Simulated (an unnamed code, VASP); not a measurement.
## One calculation of Nb, two programs

```xyz
1
Lattice="0.0000 2.1087 2.1087 2.1087 0.0000 2.1087 2.1087 2.1087 0.0000" Properties=species:S:1:pos:R:3 pbc="T T T"
Nb    0.0000    0.0000    0.0000
```

Alike in both runs: functional PBE; k mesh 14 × 14 × 14; occupations gaussian, width 0.1 eV; no spin polarisation.

The unnamed code relaxed the structure, and its values are those at the end. VASP's run is a single point on that final structure, the one shown.

```csv
,VASP,unnamed code
version,VASP 6.6.1,unnamed code
potentials or method,"VASP PAW PBE potentials, release 64 (Nb_sv)","scalar-relativistic, plane waves, PAW"
plane-wave cutoff (eV),520,420
valence electrons in the cell,13,13
```

|  | VASP | unnamed code | unnamed code less VASP |
| --- | --- | --- | --- |
| gap on the k mesh at the Fermi level (eV) | none | none | - |
| pressure (GPa) | -0.3 | 0.0 | +0.30 |

A gap of «none» marks a metal or a gap that the smearing closes.
